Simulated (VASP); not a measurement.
**K2S under changes of volume**

One of the cells (34.638 Å³/atom); the others are scaled copies at fixed shape and fractional positions:

```
CELL_PARAMETERS angstrom
0.00000 3.73149 3.73149
3.73149 0.00000 3.73149
3.73149 3.73149 0.00000
ATOMIC_POSITIONS crystal
K 0.25000 0.25000 0.25000
K 0.75000 0.75000 0.75000
S 0.00000 0.00000 0.00000
```

The cell is a database's computed one.

- Program: VASP 6.6.1
- Functional: PBEsol
- Potentials or basis: VASP PAW PBE potentials, release 64 (K_sv, S)
- Cutoff: 520 eV
- k mesh: 6 × 6 × 6
- Occupations: fermi-dirac, width 0.05 eV
- Spin: no spin polarisation

```tsv
volume (Å³/atom)	energy over the lowest point (meV/atom)	pressure (GPa)	gap on the mesh (eV)
31.921	?	?	?
32.601	0.28	0.2	2.37
33.280	0.00	-0.2	2.32
34.638	4.31	-0.9	2.22
35.317	8.55	-1.2	2.18
35.997	14.01	-1.4	2.13
```

Question: What does the run at 31.921 Å³/atom give?

Answer: Energy over the lowest point 2.42 meV/atom; pressure 0.7 GPa; gap on the mesh 2.42 eV.

Worked out: A Birch-Murnaghan fit of order 3 (a polynomial in V^(-2/3)) to the other rows has its minimum at 33.05 Å³/atom with B0 = V·E''(V) = 20 GPa and B' = 4.5. It gives 2.44 meV/atom at 31.921 Å³/atom, against the run's 2.42, and -dE/dV = 0.7 GPa, against 0.7. A straight line through the other rows of the gap, of slope -2.41 eV per unit of ln V, extrapolates to 2.42 eV, against the run's 2.42.

Energies are extrapolated to zero smearing.

Caveats: the PAW data sets were made with another functional, which shifts forces and pressure a little.

A mesh can miss the band edges.

Cost: 6 timed runs behind this (PBEsol equation of state; inputs of 3 atoms) took 39 to 42 s of wall time each (median 41 s), on one MPI rank of Intel Xeon Platinum 8488C (Sapphire Rapids). Launch command: `mpirun -np 1 vasp_std > vasp.out`. The hosts were shared with other jobs, which can slow a run.
